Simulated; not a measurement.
Fe3Si: levels along high-symmetry lines

```
Fe Si
1.0
     0.00000    2.82750    2.82750
     2.82750    0.00000    2.82750
     2.82750    2.82750    0.00000
Fe Si
3 1
Direct
  0.50000 0.50000 0.50000
  0.25000 0.25000 0.25000
  0.75000 0.75000 0.75000
  0.00000 0.00000 0.00000
```

Atoms are numbered in the order listed.

The geometry is COD entry 9015110, unchecked; take it as a test cell. It is an old determination, and later ones may differ.

Other magnetic orders may lie lower; this is the state that the run reached.

All numbers below come from DFT, PBE, all-electron LAPW, scalar-relativistic.

Numerical set-up: a Γ-centred 10×10×10 k mesh, Fermi–Dirac smearing of 0.03 eV, basis error target 1 meV/atom, spin-polarised from start moments Fe1 3, Fe2 3, Fe3 3 μB, ending with a cell moment of 5.15 μB.

Points in fractions of the reciprocal vectors of this cell: Γ (0, 0, 0), X (0.5, 0, 0.5), U (0.625, 0.25, 0.625), K (0.375, 0.375, 0.75), L (0.5, 0.5, 0.5), W (0.5, 0.25, 0.75). The path joins them by straight lines in the order Γ–X–U–K–Γ–L–W–X; legs that retrace an earlier one aren't tabulated. Energies are in eV from the Fermi level.

Question: Is there a gap?

Answer: none: bands cross the Fermi level, a metal.

Question: List the levels between -20 and 8 eV at the symmetry points.

Answer: 
Γ spin-up: -11.44, -4.51 (×2), -4.26 (×3), -3.19 (×3), -1.28 (×2), -0.71 (×3), -0.34 (×2), 3.44, 4.07 (×3), 5.33 (×3)
Γ spin-down: -11.44, -3.71 (×3), -2.95 (×2), -1.63 (×3), 0.50 (×3), 1.43 (×2), 1.52 (×2), 3.63, 4.49 (×3), 6.07 (×3)
X spin-up: -8.74, -6.46, -4.60, -4.32, -3.23 (×2), -2.96 (×2), -2.89, -2.74, -1.82, -1.33 (×2), -1.03, -0.75, -0.47 (×2), -0.39, 0.13, 3.85, 4.63
X spin-down: -8.64, -6.30, -3.77, -3.53, -2.82 (×2), -1.72 (×2), -1.38, -0.42 (×2), 0.03, 0.49, 0.91, 1.20 (×2), 1.29, 1.38, 1.73, 4.75, 5.68
U spin-up: -8.68, -6.01, -5.51, -4.14, -4.10, -3.36, -2.98, -2.86, -2.39, -1.89, -1.88, -1.71, -1.70, -1.35, -0.74, -0.43, -0.27, 0.18, 0.37, 4.10, 6.75
U spin-down: -8.61, -5.80, -5.21, -3.32, -3.25, -1.87, -1.76, -1.47, -1.03, -0.87, -0.67, -0.18, 0.77, 0.82, 1.26, 1.32, 1.39, 1.76, 1.77, 4.97, 7.42
K spin-up: -8.68, -6.01, -5.51, -4.14, -4.10, -3.36, -2.98, -2.86, -2.39, -1.89, -1.88, -1.71, -1.70, -1.35, -0.74, -0.43, -0.27, 0.18, 0.37, 4.10, 6.75
K spin-down: -8.61, -5.80, -5.21, -3.32, -3.25, -1.87, -1.76, -1.47, -1.03, -0.87, -0.67, -0.18, 0.77, 0.82, 1.26, 1.32, 1.39, 1.76, 1.77, 4.97, 7.42
L spin-up: -9.13, -6.98, -4.79 (×2), -3.37 (×2), -3.30, -2.53 (×2), -1.76 (×2), -1.64, -1.32 (×2), -0.76 (×2), -0.41, 3.51 (×2), 3.86, 4.43 (×2)
L spin-down: -9.17, -6.83, -3.77 (×2), -1.95, -1.88 (×2), -1.54 (×2), -0.78, -0.55 (×2), 1.03 (×2), 1.24, 1.37 (×2), 4.29, 4.58 (×2), 5.11 (×2)
W spin-up: -8.61, -5.65 (×2), -4.62, -3.91, -3.13, -3.05 (×2), -2.20 (×2), -2.17, -1.42, -1.39, -1.26, -0.87 (×2), -0.05, 0.07 (×2), 6.12, 6.66, 7.34 (×2)
W spin-down: -8.53, -5.35 (×2), -4.34, -2.71, -1.77 (×2), -1.54, -0.96 (×2), -0.69, -0.11, 0.84 (×2), 1.01, 1.06, 1.64, 1.67 (×2), 6.55, 7.42, 7.92 (×2)

The run behind this (4 atoms in its input) took 4.9 min on one thread of AMD EPYC 7R13 (Zen 3), with a peak memory of 0.82 GiB. The command was `dft run input.yaml --threads 1 --pin off --max-ram 6144MiB --backend cpu --events-out ev --progress --plain --runs-dir out`. The host was shared, so the time is rough. The program was a development build.
